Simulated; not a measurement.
Method: DFT PBE, scalar-relativistic, plane waves, PAW. Cutoff 420 eV, Γ-centred meshes of about 0.25 Å⁻¹ or finer for metals and 0.3 Å⁻¹ for insulators (2π included), Gaussian smearing. No spin polarisation. Cell and atoms relax within the symmetry of the start, first on a coarse mesh.

One candidate of a structure search for HgPd was built on the sites of a database cell of TiSe (P6_3/mmc), with a guessed size:

Space group P6_3/mmc (No. 194). a = 3.412 Å, b = 3.412 Å, c = 6.731 Å, α = 90.00°, β = 90.00°, γ = 120.00°
```json
{"atom": "Hg", "site": "2c", "symmetry": "-6m2", "x": "0.3333", "y": "0.6667", "z": "0.2500"}
{"atom": "Pd", "site": "2a", "symmetry": "-3m.", "x": "0.0000", "y": "0.0000", "z": "0.0000"}
```

Q: What does it relax into?

A: It goes from P6_3/mmc at 17.0 Å³/atom to P6_3/mmc at 18.7 Å³/atom. Conventional cell: a = 3.159 Å, c = 8.670 Å. Around Hg lie 6 Pd at 2.83 Å and 6 Hg at 3.16 Å; Pd is surrounded by 6 Hg at 2.83 Å and 6 Pd at 3.16 Å.

```yaml
crystal:
  lattice:
    - [3.15948, 0.00000, 0.00000]
    - [-1.57974, 2.73619, 0.00000]
    - [0.00000, 0.00000, 8.66966]
  atoms:
    - { symbol: Hg, position: [0.33333, 0.66667, 0.25000] }
    - { symbol: Hg, position: [0.66667, 0.33333, 0.75000] }
    - { symbol: Pd, position: [0.00000, 0.00000, 0.00000] }
    - { symbol: Pd, position: [0.00000, 0.00000, 0.50000] }
```

Q: Compare it with the best structure found for HgPd at this level.

A: It lies 93 meV/atom above the lowest cell, into which a cell as deposited in COD also relaxes. That cell is of the CuAu (L1_0) type. Space group P4/mmm (No. 123), tetragonal, a = 3.069 Å, c = 3.820 Å. Around Hg lie 8 Pd at 2.89 Å and 4 Hg at 3.07 Å; around Pd lie 8 Hg at 2.89 Å and 4 Pd at 3.07 Å. Counting all near atoms (those within 1.25 times the shortest distance at each site; a plus sign parts nearer from farther groups), the guess's end has Hg 6+6, Pd 6+6 and the lowest cell has Hg 12, Pd 12. The lowest cell has 18.0 Å³/atom and no gap on its mesh; the guess's end has none either.

Spin–orbit coupling, which can matter for Hg, is left out. Trial moments fell under 0.15 μB along the way in P6_3/mmc; another start might hold them. The guess's end is held by its symmetry and can be a saddle point. Forms with larger cells weren't tried and may lie lower. Some structure types and database cells were kept out of the candidates from the start, so a known form may be missing.

Wall times, where recorded: PBE single point (4 atoms), 4.3 s; PBE cell relaxation (4 runs, 2 to 4 atoms), 13 to 27 s each. They ran on one thread of Intel Xeon 6975P-C (Granite Rapids). Launch command: `dft run input.yaml --threads 1 --pin off --max-ram 2560MiB --backend cpu --events-out ev --progress --plain --runs-dir out`. This isn't a like-for-like benchmark. The hosts were shared with other jobs. The program was a development build.
